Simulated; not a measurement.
# CoPd (R-3m): notebook

The runs below take CoPd through relaxation of cell and atoms, with PBEsol.

Program: an electronic-structure code. These are calculated values, not measurements. Logs are shortened: lines on timing, memory, paths and dates and some standing lists are left out, and cuts for length are marked.

### Step 1. Starting point

It takes space group R-3m (No. 166, trigonal). Conventional cell: a = 2.692 Å, b = 2.692 Å, c = 12.882 Å, α = 90.00°, β = 90.00°, γ = 120.00°. Around Pd (site symmetry -3m) lie 6 Co at 2.65 Å and 6 Pd at 2.69 Å. Around Co (site symmetry -3m) lie 6 Pd at 2.65 Å and 6 Co at 2.69 Å.

The cell comes from a database or a generator and needn't be the stable form of this composition.

### Step 2. Relaxation of cell and atoms, PBEsol, collinear spin, ferromagnetic start

The input, input.yaml:

```yaml
crystal:
  lattice:
    - [1.3459330638, 0.7770748167, 4.2939193827]
    - [-1.3459330638, 0.7770748167, 4.2939193827]
    - [0.0, -1.5541496334, 4.2939193827]
  atoms:
    - { symbol: Pd, position: [0.5, 0.5, 0.5] }
    - { symbol: Co, position: [0.0, 0.0, 0.0], spin: 2.0 }
kpoints:
  mp_grid: { grid: [11, 11, 11] }
scf:
  occupations: { method: fermi_dirac, width: 0.05 }
hamiltonian:
  xc: pbesol
  pseudopotentials: { kind: all_electron, lapw: { basis_error: 0.001 } }
magnetization:
  spin_polarized: true
output:
  forces: true
  stress: true
relax:
  f_tol: 0.02
  max_steps: 60
  cell: {}
```

Potentials or basis: all-electron LAPW, scalar-relativistic.

Run with:

```console
> dft run input.yaml --threads 2 --pin off --max-ram 6144MiB --backend cpu --events-out ev --progress --plain --runs-dir out
```

The program printed:

```text
Warning: RAYON_NUM_THREADS=2 ignored (pool sized by the plan → 2); use --threads N
The last accepted step is kept in <dir> (removed where the run ends without a failure and the disk answers)
LAPW: plane waves up to 8.867 Å⁻¹, error target 1.0e-3 eV per atom; small_component_spin mean_spin; Co in spheres of 1.265 Å, 17 of its electrons in bands, Dirac shells []; Pd in spheres of 1.306 Å, 28 of its electrons in bands, Dirac shells [] (how accurate: hamiltonian.pseudopotentials.lapw.basis_error, Limitations)
Engine: dft, x86_64-unknown-linux-gnu
Pseudopotentials: kind: all_electron
Pseudopotential: Pd, LAPW, valence charge 28, lapw/all_electron/scalar/gaussian/Pd, Koelling and Harmon's equation, gaussian nucleus
Pseudopotential: Co, LAPW, valence charge 17, lapw/all_electron/scalar/gaussian/Co, Koelling and Harmon's equation, gaussian nucleus
Functional definition: PBEsol
  exchange = pbesol_x
  correlation = pbesol_c
Crystal: 2 atoms, lattice volume = 26.946 Å³
Basis set: ecut = 299.53599282944845 eV, 325 PW (Γ), FFT grids on a1−a3, a2−a3, a3, exchange–correlation at level 2
Bands: 29, of which v1, the nominal top of the filled ones, is band 23 counted from 1 (22 counted from 0)
Symmetry: 12 space group operations
Space group: R-3m (ITA 166), of the structure as read, at distance tolerance 3.0e-5 Å
Magnetic group: BNS 166.97 (UNI 1327), of the structure as read, at distance tolerance 3.0e-5 Å
k-points: 146 of 1331
Non-local potential: Pd, projectors of the file, none
Non-local potential: Co, projectors of the file, none
Initial density: superposition of atomic densities (chi_scale 0.1, normalization cell)
Starting moments: Σ|m| = 2 μB on 1 of 2 sites
Initial wavefunctions: plane waves of lowest kinetic energy (no species holds an atomic orbital)
Functional: x = pbesol(κ = 0.804, μ = 0.12345679012345678), c = pbesol(β = 0.046)
iter 1 solved again at ethr=4.21e-2 eV; its pass at ethr=1.00e-1 eV (dr2=1.89e1 eV) is discarded
SCF iter   1: F=—  HF=-175128.206170 eV  |F-HF|=—  |Δ(HF+E_count)|=         —  Δρ=9.91e-2 (↑6.16e-2 ↓9.91e-2)  dr2=1.89e1  dr2_m=1.26e-1  M=1.580 μB ∫|m|=1.670 μB  β_m=0.30  ethr=4.21e-2  ⟨swp⟩=2.0  Hψ=54024  notcnv=0
Mixer restart at iter 1: flushing history
preconditioner: auto → Kerker (q_TF=auto, 2.972 Å⁻¹)  [metal: Δε(μ)=0.001 eV  Ē_g=10.010 eV  σ=0.050 eV  W_gap=0.01  n_scr=16 (ndim 8)  ℏωp=31.2 eV  f_vac=0.000  D(μ)=3.18/eV (n_scr^D=36)]
spin=Collinear: Kerker preconditioning applied to the charge; magnetization (m = ρ↑ − ρ↓) channel mixes plain (no charge-response kernel on spin).
iter 2 solved again at ethr=3.58e-4 eV; its pass at ethr=4.21e-2 eV (dr2=1.61e-1 eV) is discarded
SCF iter   2: F=—  HF=-175125.314687 eV  |F-HF|=—  |Δ(HF+E_count)|=    2.89e0  Δρ=1.59e-2 (↑1.03e-2 ↓1.59e-2)  dr2=1.61e-1  dr2_m=9.78e-3  M=2.073 μB ∫|m|=2.134 μB  β_m=0.26  ethr=3.58e-4  ⟨swp⟩=2.7  Hψ=42516  notcnv=0
SCF iter   3: F=—  HF=-175124.844643 eV  |F-HF|=—  |Δ(HF+E_count)|=         —  Δρ=2.09e-2 (↑1.19e-2 ↓2.09e-2)  dr2=8.66e-1  dr2_m=9.95e-3  M=2.075 μB ∫|m|=2.181 μB  β_m=0.26  ethr=3.57e-4  ⟨swp⟩=2.8  Hψ=25866  notcnv=0
Mixer restart at iter 3: flushing history
SCF iter   4: F=—  HF=-175124.772153 eV  |F-HF|=—  |Δ(HF+E_count)|=         —  Δρ=1.42e-2 (↑8.91e-3 ↓1.42e-2)  dr2=3.88e-1  dr2_m=7.90e-3  M=2.134 μB ∫|m|=2.257 μB  β_m=0.63  ethr=3.57e-4  ⟨swp⟩=2.0  Hψ=23485  notcnv=0
the basis was enlarged: its passes take 1.5 MiB over the memory plan, 2 of 2 planned eigensolver slots
SCF iter   5: F=—  HF=-175124.807319 eV  |F-HF|=—  |Δ(HF+E_count)|=   3.52e-2  Δρ=2.10e-2 (↑1.16e-2 ↓2.10e-2)  dr2=9.21e-1  dr2_m=6.26e-3  M=2.067 μB ∫|m|=2.232 μB  β_m=0.19  ethr=3.57e-4  ⟨swp⟩=2.0  Hψ=23972  notcnv=0  recentre
SCF iter   6: F=—  HF=-175124.711747 eV  |F-HF|=—  |Δ(HF+E_count)|=   9.56e-2  Δρ=7.72e-3 (↑5.97e-3 ↓7.72e-3)  dr2=1.20e-1  dr2_m=3.36e-3  M=2.169 μB ∫|m|=2.325 μB  β_m=0.37  ethr=3.57e-4  ⟨swp⟩=2.0  Hψ=23771  notcnv=0
SCF iter   7: F=—  HF=-175124.670959 eV  |F-HF|=—  |Δ(HF+E_count)|=         —  Δρ=2.86e-3 (↑2.86e-3 ↓1.35e-3)  dr2=1.33e-2  dr2_m=3.62e-4  M=2.181 μB ∫|m|=2.386 μB  β_m=0.37  ethr=2.67e-4  ⟨swp⟩=2.2  Hψ=23894  notcnv=0
Mixer restart at iter 7: flushing history
SCF iter   8: F=—  HF=-175124.671203 eV  |F-HF|=—  |Δ(HF+E_count)|=   2.44e-4  Δρ=2.18e-3 (↑2.18e-3 ↓1.20e-3)  dr2=5.18e-3  dr2_m=3.57e-4  M=2.183 μB ∫|m|=2.389 μB  β_m=0.68  ethr=2.96e-5  ⟨swp⟩=2.0  Hψ=23721  notcnv=0
SCF iter   9: F=—  HF=-175124.674214 eV  |F-HF|=—  |Δ(HF+E_count)|=   3.01e-3  Δρ=1.46e-3 (↑1.46e-3 ↓8.15e-4)  dr2=5.03e-3  dr2_m=3.82e-5  M=2.182 μB ∫|m|=2.387 μB  β_m=0.72  ethr=1.15e-5  ⟨swp⟩=2.0  Hψ=23721  notcnv=0
SCF iter  10: F=—  HF=-175124.673565 eV  |F-HF|=—  |Δ(HF+E_count)|=   6.49e-4  Δρ=2.43e-4 (↑1.36e-4 ↓2.43e-4)  dr2=2.11e-5  dr2_m=3.61e-6  M=2.186 μB ∫|m|=2.392 μB  β_m=0.76  ethr=1.12e-5  ⟨swp⟩=2.0  Hψ=23551  notcnv=0
SCF iter  11: F=—  HF=-175124.673633 eV  |F-HF|=—  |Δ(HF+E_count)|=   6.75e-5  Δρ=9.55e-5 (↑9.41e-5 ↓9.55e-5)  dr2=2.14e-5  dr2_m=5.67e-8  M=2.185 μB ∫|m|=2.391 μB  β_m=0.62  ethr=4.69e-8  ⟨swp⟩=3.0  Hψ=26567  notcnv=0
SCF iter  12: F=—  HF=-175124.673583 eV  |F-HF|=—  |Δ(HF+E_count)|=   4.99e-5  Δρ=9.16e-5 (↑5.92e-5 ↓9.16e-5)  dr2=2.08e-5  dr2_m=8.74e-8  M=2.185 μB ∫|m|=2.391 μB  β_m=0.65  ethr=4.69e-8  ⟨swp⟩=2.0  Hψ=23722  notcnv=0
[... 45 lines left out ...]
preconditioner: auto → none  [metal: Δε(μ)=0.027 eV  Ē_g=11.439 eV  σ=0.050 eV  W_gap=0.13  n_scr=2 (ndim 8)  ℏωp=32.0 eV  f_vac=0.000  D(μ)=1.86/eV (n_scr^D=22)]
SCF iter   2: F=—  HF=-175124.721144 eV  |F-HF|=—  |Δ(HF+E_count)|=   1.22e-6  Δρ=2.62e-5 (↑9.53e-6 ↓2.62e-5)  dr2=6.20e-7  dr2_m=2.91e-8  M=2.171 μB ∫|m|=2.363 μB  β_m=0.45  ethr=7.98e-10  ⟨swp⟩=3.0  Hψ=26366  notcnv=0
iter 3 solved again at ethr=5.48e-11 eV; its pass at ethr=7.98e-10 eV (dr2=2.47e-8 eV) is discarded
SCF iter   3: F=—  HF=-175124.721146 eV  |F-HF|=—  |Δ(HF+E_count)|=   1.63e-6  Δρ=1.15e-5 (↑6.66e-6 ↓1.15e-5)  dr2=2.47e-8  dr2_m=1.56e-8  M=2.171 μB ∫|m|=2.363 μB  β_m=0.58  ethr=5.48e-11  ⟨swp⟩=2.0  Hψ=43255  notcnv=0
SCF iter   4: F=—  HF=-175124.721147 eV  |F-HF|=—  |Δ(HF+E_count)|=   1.35e-6  Δρ=9.83e-6 (↑2.06e-6 ↓9.83e-6)  dr2=9.06e-8  dr2_m=3.96e-9  M=2.171 μB ∫|m|=2.363 μB  β_m=0.56  ethr=5.48e-11  ⟨swp⟩=3.0  Hψ=26630  notcnv=0
SCF iter   5: F=—  HF=-175124.721148 eV  |F-HF|=—  |Δ(HF+E_count)|=   3.61e-7  Δρ=4.85e-6 (↑1.73e-6 ↓4.85e-6)  dr2=1.01e-8  dr2_m=1.27e-9  M=2.171 μB ∫|m|=2.363 μB  β_m=0.75  ethr=5.48e-11  ⟨swp⟩=3.0  Hψ=26617  notcnv=0
SCF iter   6: F=-175124.721148 eV  HF=-175124.721148 eV  |F-HF|=8.76e-8  |Δ(HF+E_count)|=   1.42e-7  Δρ=6.26e-6 (↑2.16e-6 ↓6.26e-6)  dr2=5.64e-8  dr2_m=1.28e-9  M=2.171 μB ∫|m|=2.363 μB  ethr=2.24e-11  ⟨swp⟩=3.0  Hψ=26621  notcnv=0
SCF 4 converged in 6 iterations: F = -175124.721148 eV  dr2 = 5.64e-8
relax step   4: F+E_penalty+E_count = -175124.72114787 eV  Δ(F+E_penalty+E_count) = -2.315e-5 eV  max|allowed force component| = 1.052e-29 eV/Å  Δτ_max = 0.0000 Å  P = -0.006 GPa  Ω = 25.532 Å³  (6 SCF iters, accepted)
iter 1 solved again at ethr=6.62e-12 eV; its pass at ethr=1.00e-1 eV (dr2=2.98e-9 eV) is discarded
SCF iter   1: F=—  HF=-175124.721149 eV  |F-HF|=—  |Δ(HF+E_count)|=         —  Δρ=2.24e-6 (↑1.33e-6 ↓2.24e-6)  dr2=8.14e-9  dr2_m=2.00e-10  M=2.171 μB ∫|m|=2.363 μB  β_m=0.65  ethr=8.24e-12 (applied; sched 6.62e-12)  ⟨swp⟩=7.1  Hψ=67618  notcnv=0  reapply=221
preconditioner: auto → none  [metal: Δε(μ)=0.026 eV  Ē_g=11.438 eV  σ=0.050 eV  W_gap=0.13  n_scr=2 (ndim 8)  ℏωp=32.0 eV  f_vac=0.000  D(μ)=1.86/eV (n_scr^D=22)]
SCF iter   2: F=—  HF=-175124.721149 eV  |F-HF|=—  |Δ(HF+E_count)|=   7.80e-9  Δρ=8.62e-7 (↑5.90e-7 ↓8.62e-7)  dr2=1.36e-9  dr2_m=1.19e-11  M=2.171 μB ∫|m|=2.363 μB  β_m=0.38  ethr=6.62e-12  ⟨swp⟩=3.0  Hψ=26344  notcnv=0
SCF iter   3: F=-175124.721149 eV  HF=-175124.721149 eV  |F-HF|=6.69e-9  |Δ(HF+E_count)|=  8.44e-10  Δρ=1.88e-6 (↑5.60e-7 ↓1.88e-6)  dr2=3.86e-9  dr2_m=1.26e-10  M=2.171 μB ∫|m|=2.363 μB  ethr=5.68e-12 (applied; sched 3.03e-12)  ⟨swp⟩=2.0  Hψ=23694  notcnv=0
SCF 5 converged in 3 iterations: F = -175124.721149 eV  dr2 = 3.86e-9
relax step   5: F+E_penalty+E_count = -175124.72114941 eV  Δ(F+E_penalty+E_count) = -1.549e-6 eV  max|allowed force component| = 2.104e-30 eV/Å  Δτ_max = 0.0000 Å  P = -0.007 GPa  Ω = 25.532 Å³  stress off target by 1.71e-2 GPa  SCF on the basis re-selected at this cell (its energy is not comparable with the rows above)  (3 SCF iters)
basis re-selected at this cell: Δ(F+E_penalty+E_count) = -1.549e-6 eV, ΔP = -0.001 GPa vs the last step (what re-selecting the basis moved, after the strain that the cell walked since its last selection, with what the two solves' SCF thresholds leave and, on support functions, any second-order correction that the steps lacked; it is no measure of the basis error at this ecutwfc). This SCF's stress stands 1.71e-2 GPa from its target on what of the cell is left free (relax.cell.stress_tol is 5.00e-2 GPa) and its largest allowed force component is 2.10e-30 eV/Å (relax.f_tol is 2.00e-2 eV/Å): within both
SCF converged after 3 iterations
Magnetization: 2.1710 μB (23.5855 up, 21.4145 down)
Absolute magnetization: 2.3635 μB (∫|ρ↑−ρ↓|)
Spin contamination: 0.0553 ħ² per cell (⟨S²⟩ above its minimum at these occupations)
Per-site moments (μB) at R_I (Å): [(0.31324626307646497, 1.2823033467024985), (1.9357217249173235, 1.2428329309221986)]
Free energy (F): -175124.721149 eV
Harris-Foulkes:  -175124.721149 eV  (|F-HF|=6.69e-9)
Internal energy: -175124.705554 eV  (E = F + TS)
E sigma→0 (E₀):  -175124.713352 eV
Entropy (-TS):   -0.015596 eV (-7.798 meV/atom)
Fermi energy:    20.777167 eV
--- Per-component energies (eV) ---
  E_band       = -3381.014032
  E_kinetic    = 181659.785072
  E_xc         = -5446.536607
  E_electrostatic = -351337.954019  (all electrons and nuclei)
  E_smearing   = -0.015596  (= −TS)
  E_closure    = 0.000000  (closes the sum)
  E_atoms      = -175111.487185  (free atoms, spherical and without spin; not in F)
  Σ components = -175124.721149   (vs F -175124.721149, Δ=0.00e0)
  Basis errors (estimates in eV, not in F): energy 2.5e-4 per atom: plane waves 2.2e-4 (1.2e-4 summed), levels above the bands 2.5e-99, relativity 2.0e-8, radial functions 2.9e-5, core shells 4.8e-7; eigenvalues (radial functions only) 2.6e-6; not estimated: angular momenta, meshes, grids; target (lapw.basis_error) 1.0e-3; muffin-tin radii Co 1.243 Å, Pd 1.282 Å
--- Forces (eV/Å), atoms counted from 1 ---
  atom   1  Pd    -0.00000000    -0.00000000     0.00000000
  atom   2  Co     0.00000000     0.00000000     0.00000000
  max |Σ_I F_I| component: 4.21e-30 eV/Å
--- Stress (GPa, compression-positive) ---
       -0.002494      -0.000000       0.000000
       -0.000000      -0.002494       0.000000
        0.000000       0.000000      -0.017146
  P = ⅓ Tr σ = -0.0074 GPa (-0.074 kbar)
--- Relaxed structure (4 steps of the walk, 4 accepted, 1 SCFs on fresh bases) ---
  F+E_penalty+E_count = -175124.72114941 eV   max|allowed force component| = 2.104e-30 eV/Å   (the final SCF, on the basis selected at the relaxed cell)
  cell:  # Å, volume = 25.5316 Å³
    - [1.3194417527816757, 0.7617800511485318, 4.2335736791779235]
    - [-1.3194417527816757, 0.7617800511485318, 4.2335736791779235]
    - [8.093482962033713e-34, -1.5235601022970644, 4.2335736791779235]
  atoms:
    - { symbol: Pd, position: [0.4999999999999999, 0.4999999999999999, 0.5] }
    - { symbol: Co, position: [8.272929769025618e-35, 8.272929769025618e-35, 8.216454997886878e-35] }
```

It took 57 s on 2 threads of AMD EPYC 9R45 (Zen 5), shared host; peak memory 0.98 GiB.

What came out:

```
Free energy                            : -175124.7211 eV
Relaxed volume                         : 12.77 Å³/atom
Relaxed cell                           : a = 4.499 Å, b = 4.499 Å, c = 4.499 Å, α = 34.11°, β = 34.11°, γ = 34.11°
Space group after relaxing (to 0.05 Å) : R-3m (No. 166)
Energy gained by relaxing              : 23.8 meV/atom
Ionic steps                            : 5
Pressure after relaxing                : 0.0 GPa
Net moment                             : 2.17 μB per cell
Absolute moment                        : 2.36 μB per cell
Site moments                           : Pd +0.31; Co +1.94 μB
```

Step by step:
```csv
step,energy change (eV),largest force (eV/Å),volume (Å³)
1,0.0000,0.0000,26.95
2,-0.0459,0.0000,25.29
3,-0.0476,0.0000,25.56
4,-0.0476,0.0000,25.53
5,-0.0476,0.0000,25.53
```

Final structure:
```xyz
2
Lattice="1.3194 0.7618 4.2336 -1.3194 0.7618 4.2336 0.0000 -1.5236 4.2336" Properties=species:S:1:pos:R:3 pbc="T T T"
Pd    0.0000    0.0000    6.3504
Co    0.0000    0.0000    0.0000
```

### Step 3. Relaxation of cell and atoms, PBEsol, collinear spin, ferromagnetic start, target pressure 5 GPa, at which the enthalpy is minimised

input.yaml, as its differences from that of step 2:

```diff
@@ -23,2 +23,2 @@
   max_steps: 60
-  cell: {}
+  cell: { p_target: 5 }
```

Potentials or basis: all-electron LAPW, scalar-relativistic.

Run with:

```console
> dft run input.yaml --threads 2 --pin off --max-ram 6144MiB --backend cpu --events-out ev --progress --plain --runs-dir out
```

Run time: 66 s. Hardware: 2 threads of AMD EPYC 9R45 (Zen 5), shared host; peak memory 0.97 GiB.

Results (log left out):

- Free energy: -175124.7126 eV
- Relaxed volume: 12.49 Å³/atom
- Relaxed cell: a = 4.466 Å, b = 4.466 Å, c = 4.466 Å, α = 34.12°, β = 34.12°, γ = 34.12°
- Space group after relaxing (to 0.05 Å): R-3m (No. 166)
- Energy change on relaxing (the enthalpy is what falls): -19.5 meV/atom
- Ionic steps: 6
- Pressure after relaxing: 5.0 GPa
- Net moment: 2.16 μB per cell
- Absolute moment: 2.35 μB per cell
- Site moments: Pd +0.32; Co +1.92 μB

The path:
```
step  energy change (eV)  largest force (eV/Å)  volume (Å³)
   1              0.0000                0.0000        26.95
   2             -0.0169                0.0000        24.50
   3             -0.0413                0.0000        25.05
   4             -0.0392                0.0000        24.98
   5             -0.0391                0.0000        24.97
   6             -0.0391                0.0000        24.97
```

Final structure:
```
Pd Co
1.0
     1.30989    0.75626    4.20158
    -1.30989    0.75626    4.20158
     0.00000   -1.51253    4.20158
Pd Co
1 1
Direct
  0.50000 0.50000 0.50000
  0.00000 0.00000 0.00000
```

### Step 4. Relaxation of cell and atoms, PBEsol, collinear spin, ferromagnetic start, target pressure 10 GPa, at which the enthalpy is minimised

input.yaml, as its differences from that of step 3:

```diff
@@ -23,2 +23,2 @@
   max_steps: 60
-  cell: { p_target: 5 }
+  cell: { p_target: 10 }
```

Potentials or basis: all-electron LAPW, scalar-relativistic.

Run with:

```console
> dft run input.yaml --threads 2 --pin off --max-ram 6144MiB --backend cpu --events-out ev --progress --plain --runs-dir out
```

The program printed:

```text
Warning: RAYON_NUM_THREADS=2 ignored (pool sized by the plan → 2); use --threads N
[... 1 set-up line as earlier in the session ...]
LAPW: plane waves up to 8.867 Å⁻¹, error target 1.0e-3 eV per atom; small_component_spin mean_spin; Co in spheres of 1.265 Å, 17 of its electrons in bands, Dirac shells []; Pd in spheres of 1.306 Å, 28 of its electrons in bands, Dirac shells [] (how accurate: hamiltonian.pseudopotentials.lapw.basis_error, Limitations)
[... 7 set-up lines as earlier in the session ...]
Crystal: 2 atoms, lattice volume = 26.946 Å³
Basis set: ecut = 299.53599282944845 eV, 325 PW (Γ), FFT grids on a1−a3, a2−a3, a3, exchange–correlation at level 2
Bands: 29, of which v1, the nominal top of the filled ones, is band 23 counted from 1 (22 counted from 0)
[... 2 set-up lines as earlier in the session ...]
Magnetic group: BNS 166.97 (UNI 1327), of the structure as read, at distance tolerance 3.0e-5 Å
k-points: 146 of 1331
[... 3 set-up lines as earlier in the session ...]
Starting moments: Σ|m| = 2 μB on 1 of 2 sites
[... 2 set-up lines as earlier in the session ...]
[... 99 lines left out ...]
SCF converged after 3 iterations
Magnetization: 2.1495 μB (23.5748 up, 21.4252 down)
Absolute magnetization: 2.3308 μB (∫|ρ↑−ρ↓|)
Spin contamination: 0.0506 ħ² per cell (⟨S²⟩ above its minimum at these occupations)
Per-site moments (μB) at R_I (Å): [(0.3260312059052062, 1.2644345701828308), (1.8983143936788789, 1.2255141709337443)]
Free energy (F): -175124.689658 eV
Harris-Foulkes:  -175124.689658 eV  (|F-HF|=2.91e-10)
Internal energy: -175124.674552 eV  (E = F + TS)
E sigma→0 (E₀):  -175124.682105 eV
Entropy (-TS):   -0.015105 eV (-7.553 meV/atom)
Fermi energy:    21.896349 eV
--- Per-component energies (eV) ---
  E_band       = -3335.375379
  E_kinetic    = 181664.342368
  E_xc         = -5447.544109
  E_electrostatic = -351341.472811  (all electrons and nuclei)
  E_smearing   = -0.015105  (= −TS)
  E_closure    = 0.000000  (closes the sum)
  E_atoms      = -175111.487185  (free atoms, spherical and without spin; not in F)
  Σ components = -175124.689658   (vs F -175124.689658, Δ=0.00e0)
  Basis errors (estimates in eV, not in F): energy 2.5e-4 per atom: plane waves 2.2e-4 (1.2e-4 summed), levels above the bands 1.3e-102, relativity 1.9e-8, radial functions 2.8e-5, core shells 7.3e-7; eigenvalues (radial functions only) 2.7e-6; not estimated: angular momenta, meshes, grids; target (lapw.basis_error) 1.0e-3; muffin-tin radii Co 1.226 Å, Pd 1.264 Å
--- Forces (eV/Å), atoms counted from 1 ---
  atom   1  Pd    -0.00000000     0.00000000    -0.00000000
  atom   2  Co     0.00000000     0.00000000    -0.00000000
  max |Σ_I F_I| component: 3.16e-29 eV/Å
--- Stress (GPa, compression-positive) ---
        9.997273      -0.000000       0.000000
       -0.000000       9.997273      -0.000000
        0.000000      -0.000000      10.004134
  P = ⅓ Tr σ = 9.9996 GPa (99.996 kbar)
--- Relaxed structure (5 steps of the walk, 5 accepted, 1 SCFs on fresh bases) ---
  F+E_penalty+E_count = -175124.68965758 eV   max|allowed force component| = 1.052e-30 eV/Å   (the final SCF, on the basis selected at the relaxed cell)
  cell:  # Å, volume = 24.4791 Å³
    - [1.301343867837906, 0.7513312324044834, 4.172729041766902]
    - [-1.301343867837906, 0.7513312324044834, 4.172729041766902]
    - [1.6416734081888813e-34, -1.5026624648089677, 4.172729041766902]
  atoms:
    - { symbol: Pd, position: [0.5000000000000001, 0.5000000000000001, 0.5000000000000001] }
    - { symbol: Co, position: [1.0263473903942152e-34, 1.9802977247666863e-34, 1.4783123017904386e-34] }
```

It took 70 s on 2 threads of AMD EPYC 9R45 (Zen 5), shared host; peak memory 0.99 GiB.

Results:

```yaml
Free_energy: -175124.6897 eV
Relaxed_volume: 12.24 Å³/atom
Relaxed_cell: a = 4.435 Å, b = 4.435 Å, c = 4.435 Å, α = 34.13°, β = 34.13°, γ = 34.13°
Space_group_after_relaxing_to_0.05_Å: R-3m (No. 166)
Energy_change_on_relaxing_the_enthalpy_is_what_falls: -8.0 meV/atom
Ionic_steps: 6
Pressure_after_relaxing: 10.0 GPa
Net_moment: 2.15 μB per cell
Absolute_moment: 2.33 μB per cell
Site_moments: Pd +0.33; Co +1.90 μB
```

The path:
| step | energy change (eV) | largest force (eV/Å) | volume (Å³) |
| --- | --- | --- | --- |
| 1 | 0.0000 | 0.0000 | 26.95 |
| 2 | 0.0521 | 0.0000 | 23.73 |
| 3 | -0.0247 | 0.0000 | 24.63 |
| 4 | -0.0167 | 0.0000 | 24.49 |
| 5 | -0.0161 | 0.0000 | 24.48 |
| 6 | -0.0161 | 0.0000 | 24.48 |

Final structure:
```xyz
2
Lattice="1.3013 0.7513 4.1727 -1.3013 0.7513 4.1727 0.0000 -1.5027 4.1727" Properties=species:S:1:pos:R:3 pbc="T T T"
Pd    0.0000    0.0000    6.2591
Co    0.0000    0.0000    0.0000
```

(Continued in part 2 of 2.)
